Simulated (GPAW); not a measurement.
MgSe:

```
CELL_PARAMETERS angstrom
0.00000 2.96893 2.96893
2.96893 0.00000 2.96893
2.96893 2.96893 0.00000
ATOMIC_POSITIONS crystal
Se 0.75000 0.75000 0.75000
Mg 0.00000 0.00000 0.00000
```

The cell comes from a database or a generator and needn't be the stable form of this composition.

```yaml
Program: GPAW 26.7.0
Task: relaxation of cell and atoms
Functional: PBE
Dispersion: D3M(BJ)
Potentials_or_basis: GPAW PAW data sets (gpaw-data 1.2.1)
Cutoff: 800 eV
Basis: pw
k_mesh: 8 × 8 × 8
Occupations: fermi-dirac, width 0.05 eV
Spin: no spin polarisation
```

At the start: pressure -2.6 GPa; volume 26.17 Å³/atom.

Problem. Where does the relaxation end?

Solution. Over 4 steps the energy falls by 12.3 meV/atom and the volume is 24.75 Å³/atom (-5.4 %); space group F-43m (No. 216, to 0.05 Å).

Step by step:
| step | energy change (eV) | largest force (eV/Å) | pressure (GPa) | volume (Å³) |
| --- | --- | --- | --- | --- |
| 1 | 0.0000 | 0.0000 | -2.65 | 52.34 |
| 2 | -0.0074 | 0.0000 | -2.25 | 51.86 |
| 3 | -0.0245 | 0.0000 | 0.15 | 49.35 |
| 4 | -0.0246 | 0.0000 | -0.01 | 49.50 |

Final structure:
```cif
data_structure
_symmetry_space_group_name_H-M 'P 1'
_symmetry_Int_Tables_number 1
_cell_length_a 4.1213
_cell_length_b 4.1213
_cell_length_c 4.1213
_cell_angle_alpha 60.000
_cell_angle_beta 60.000
_cell_angle_gamma 60.000
_cell_volume 49.50
loop_
_atom_site_label
_atom_site_type_symbol
_atom_site_fract_x
_atom_site_fract_y
_atom_site_fract_z
_atom_site_occupancy
Se1 Se 0.75000 0.75000 0.75000 1
Mg1 Mg 0.00000 0.00000 0.00000 1
```

Caveat: the real-space grid changes only in steps as the cell moves.

Run time: the GPAW run behind this (2 atoms in its input) took 63 s of wall time on one thread of Arm Neoverse V2. The host was shared with other jobs, which can slow a run.
